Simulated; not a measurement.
Method: DFT PBE, scalar-relativistic, plane waves, PAW.

Cutoff 420 eV; k points 8×12×6 on the computed 6-atom cell (Γ-centred); Gaussian smearing, width 0.05 eV; no spin polarisation.

```
CELL_PARAMETERS angstrom
5.17372 0.00000 -0.01071
0.00000 2.88583 0.00000
-0.21124 0.00000 6.11765
ATOMIC_POSITIONS crystal
P 0.14958 0.00000 0.36202
P 0.85042 0.00000 0.63798
As 0.64703 0.50000 0.12609
As 0.35297 0.50000 0.87391
Ru 0.50000 0.50000 0.50000
Ru 0.00000 0.00000 0.00000
```

(1) Is this geometry at equilibrium? Which atom feels the largest force?

(2) Give all forces and the stress.

Answers

(1) It isn't. Atom 3 (As) feels (3.63, 0.00, 3.62) eV/Å, 5.125 eV/Å in size, and symmetry-related atoms feel the same size.

(2)
| atom | Fx | Fy | Fz |
| --- | --- | --- | --- |
| P1 | 0.878 | 0.000 | 1.508 |
| P2 | -0.878 | 0.000 | -1.508 |
| As3 | 3.627 | 0.000 | 3.620 |
| As4 | -3.627 | 0.000 | -3.620 |
| Ru5 | 0.000 | 0.000 | 0.000 |
| Ru6 | 0.000 | 0.000 | 0.000 |
Stress (GPa, compression positive):
```
11.94  0.00  9.63
 0.00  7.61  0.00
 9.63  0.00  8.21
```

Run time: the PBE single point behind this (6 atoms in its input) needed 45 s on one thread (processor not recorded). The command was `dft run input.yaml --threads 1 --pin off --max-ram 1331MiB --backend cpu --events-out ev --progress --plain --runs-dir out`. The program was a development build.
